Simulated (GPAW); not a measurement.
GaAs:

```
As Ga
1.0
     2.67506    0.00000    0.00000
     0.00000    5.26948    0.00000
     0.00000    0.00000    2.82210
As Ga
1 1
Direct
  0.00000 0.00000 0.00061
  0.00000 0.50000 0.64939
```

Measurements of this composition are mostly on another form, of space group No. 216.

Base run:

- Program: GPAW 26.7.0
- Functional: PBE
- Potentials or basis: GPAW PAW data sets (gpaw-data 1.2.1)
- Cutoff: 600 eV
- Basis: pw
- k mesh: 10 × 5 × 9
- Occupations: gaussian, width 0.1 eV
- Spin: no spin polarisation

Its results: band gap on the k mesh none (metal or under the smearing width); pressure 0.1 GPa; largest force 0.053 eV/Å.

Question: The run is repeated on the same cell with these changes: functional from PBE to LDA; potentials or basis from GPAW PAW data sets (gpaw-data 1.2.1) to the program's PAW data sets (release 1.2.1) made for this functional. What comes out?

Answer: Band gap on the k mesh none (metal or under the smearing width); pressure -5.0 GPa; largest force 0.089 eV/Å.

Wall-clock times with 2 atoms in the input: PBE single point, 16 s; LDA single point, 16 s. They ran on one thread of Arm Neoverse V1. This isn't a like-for-like benchmark. The hosts were shared, so the times are rough.
